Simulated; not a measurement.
A series in volume scale on GaP

Results calculated with an electronic-structure code, not measured. Free energy against uniform scaling of the volume at fixed shape and fractions; periodic cell, basis, potentials, k mesh and filling as listed.

The cell before it is scaled or strained (space group R-3m, No. 166):
```
cell vectors (Å)
   1.9430     1.1218     6.4308
  -1.9430     1.1218     6.4308
   0.0000    -2.2436     6.4308
atoms (fractions of the cell vectors)
Ga  0.43537  0.43537  0.43537
Ga  0.56463  0.56463  0.56463
P   0.05739  0.05739  0.05739
P   0.94261  0.94261  0.94261
```

Settings of every row: functional LDA; dispersion none; potentials PAW; wave cutoff 510 eV; density cutoff 2040 eV; k mesh 6x6x6; k shift 0x0x0; occupations fixed; smearing width 0 eV; spin none.

Limits: minimum outside the range; the cell comes from a prototype or a list of computed structures and needn't be the stable phase.

```csv
row,volume scale,V (Å³/atom),energy above lowest point (meV/atom)
1,0.94,19.764,0
2,0.96,20.184,3
3,0.98,20.605,10.2
4,1,21.025,21.1
5,1.02,21.446,35.2
6,1.04,21.866,?
7,1.06,22.287,71.7
```

Question: what energy above lowest point should row 6 give?

Worked fit of energy above lowest point. Take u = (V_r/V)^(2/3) − 1 with V_r = 20.815 Å³ an atom, which is twice the finite (Eulerian) strain; such expansions in the strain, on which the Birch-Murnaghan equation of state is built, carry the rest volume and the bulk modulus. The shown rows have u = 0.03514, 0.02073, 0.00678, -0.00667, -0.01971, -0.04453. Least squares give energy above lowest point = 15.21 − 809.3 × u + 10536 × u² + 5013 × u³ meV/atom; a parabola predicts inner rows, each left out in turn, worse (root mean square 0.1 against 0.034 meV/atom). All shown rows lie on it to the printed digit. The withheld row has u = -0.03231, so the fit gives 15.21 − 809.3 × (-0.03231) + 10536 × (-0.03231)² + 5013 × (-0.03231)³ = 52.2 meV/atom.

The calculation gave 52.1 meV/atom. The fit lies 0.1 meV/atom (0.14 % of the column's range) above it, one unit of the last digit.

Time and hardware: 7 timed runs behind this (inputs of 4 atoms) took 2.9 to 3.4 s of wall time each (median 3.2 s), on one thread of Arm Neoverse V2. The hosts were shared, and the program was a development build.
